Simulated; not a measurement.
Crystal: BP.

```xyz
2
Lattice="0.0000 2.2690 2.2690 2.2690 0.0000 2.2690 2.2690 2.2690 0.0000" Properties=species:S:1:pos:R:3 pbc="T T T"
P     3.4035    3.4035    3.4035
B     0.0000    0.0000    0.0000
```

Base run:

* Program: an electronic-structure code
* Functional: r2SCAN
* Potentials or basis: all-electron LAPW, scalar-relativistic
* Cutoff: 281 eV (chosen from the basis error)
* Basis error allowed: 0.001 eV/atom
* k mesh: 10 × 10 × 10
* Occupations: fermi-dirac, width 0.05 eV
* Spin: no spin polarisation

Its results: band gap on the k mesh 1.42 eV, indirect (least direct gap 3.60 eV); pressure -0.2 GPa.

Task: The run is repeated on the same cell with these changes: functional from r2SCAN to RPBE. What comes out?

Result: Band gap on the k mesh 1.27 eV, indirect (least direct gap 3.41 eV); pressure 3.9 GPa.

r2SCAN gives the wider gap, since meta-GGAs in the generalised Kohn-Sham scheme recover part of the derivative discontinuity.

Wall time of the runs with 2 atoms in the input: RPBE band structure, 7.2 s; r2SCAN band structure, 9.5 s. They ran on one thread of Arm Neoverse V1. This isn't a like-for-like benchmark. The hosts were shared, so the times are rough. The program was a development build.
